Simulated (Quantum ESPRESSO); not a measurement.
Crystal: TlBr.

```
Tl Br
1.0
     3.98000    0.00000    0.00000
     0.00000    3.98000    0.00000
     0.00000    0.00000    3.98000
Tl Br
1 1
Direct
  0.00000 0.00000 0.00000
  0.50000 0.50000 0.50000
```

| Quantity | Value |
| --- | --- |
| Program | Quantum ESPRESSO 7.5 |
| Task | phonons |
| Functional | LDA |
| Potentials or basis | PseudoDojo 0.4.1 SR LDA standard |
| Cutoff | 844 eV |
| Density cutoff | 3374 eV |
| k mesh | 4 × 4 × 4, shifted |
| Occupations | fermi-dirac, width 0.05 eV |
| Spin | no spin polarisation |
| Form of the LDA correlation | PW92 |
| Most SCF iterations | 120 |
| SCF threshold | 4e-10 Ry |
| Startingwfc | atomic |
| Mixing beta | 0.1 |

The cell and the atoms were relaxed first, to 28.25 Å³/atom (a = 3.837 Å, b = 3.837 Å, c = 3.837 Å, α = 90.00°, β = 90.00°, γ = 90.00°), and the response was taken there.

The first run showed a gap, so the response started from a second, tighter run with fixed occupations.

At Γ the optical frequencies without the macroscopic field are 49 49 49 cm⁻¹, at a pressure of 0.0 GPa.

How do the modes respond when the cell is scaled evenly, at fixed shape?

The highest of these modes has a Grüneisen parameter of 5.98 and moves by +8.6 cm⁻¹ per GPa. None of the listed modes softens on compression. The pressures give a bulk modulus of about 34 GPa.

Frequencies at 99 % and 101 % of the volume (pressures 0.3 and -0.3 GPa), ions relaxed:
```csv
mode,99 % (cm⁻¹),101 % (cm⁻¹),Grüneisen parameter
4,52.0,46.1,5.98
5,52.0,46.1,5.98
6,52.0,46.1,5.98
```

Modes are matched by their order; those that don't vary smoothly over the three volumes are left out.

Run time: the LDA phonon run behind this needed 2.4 min on one thread of Arm Neoverse V2. The host was shared with other jobs, which can slow a run.
